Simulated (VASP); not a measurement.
The system is Ba2NF.

```
CELL_PARAMETERS angstrom
4.10820 0.00000 0.00000
0.00000 4.10820 0.00000
0.00000 0.00000 5.59876
ATOMIC_POSITIONS crystal
Ba 0.50000 0.50000 0.50000
Ba 0.00000 0.00000 0.00000
F 0.50000 0.50000 0.00000
N 0.00000 0.00000 0.50000
```

The cell comes from a database or a generator and needn't be the stable form of this composition.

Program: VASP 6.6.1. Alike in all runs: task single point; level HSE(alpha, omega); potentials or basis VASP PAW PBE potentials, release 64 (Ba_sv, F, N); no spin polarisation; cell as given; k mesh 4 × 4 × 3; cutoff (eV) 520; smearing fermi-dirac 0.05 eV.

**Question.** Order these runs on this cell by their band gap on the k mesh, lowest first.
A. share of exact exchange 0.1; mesh quality coarse
B. share of exact exchange 0.25; mesh quality not flagged
C. share of exact exchange 0.3; mesh quality not flagged

**Answer.** A (metal), B (0.15 eV), C (0.32 eV).

Caveats: some runs use coarse meshes; spin-orbit coupling is left out, which moves the levels of the heavy elements (some runs); an odd mesh through Γ misses points on the zone boundary, where band edges often lie (some runs).

Cost: 3 timed runs behind this (HSE(alpha single point; inputs of 4 atoms) needed 13 to 15 min of wall time each, on one MPI rank of Intel Xeon Platinum 8488C (Sapphire Rapids). Launch command: `mpirun -np 1 vasp_std > vasp.out`. The hosts were shared with other jobs.
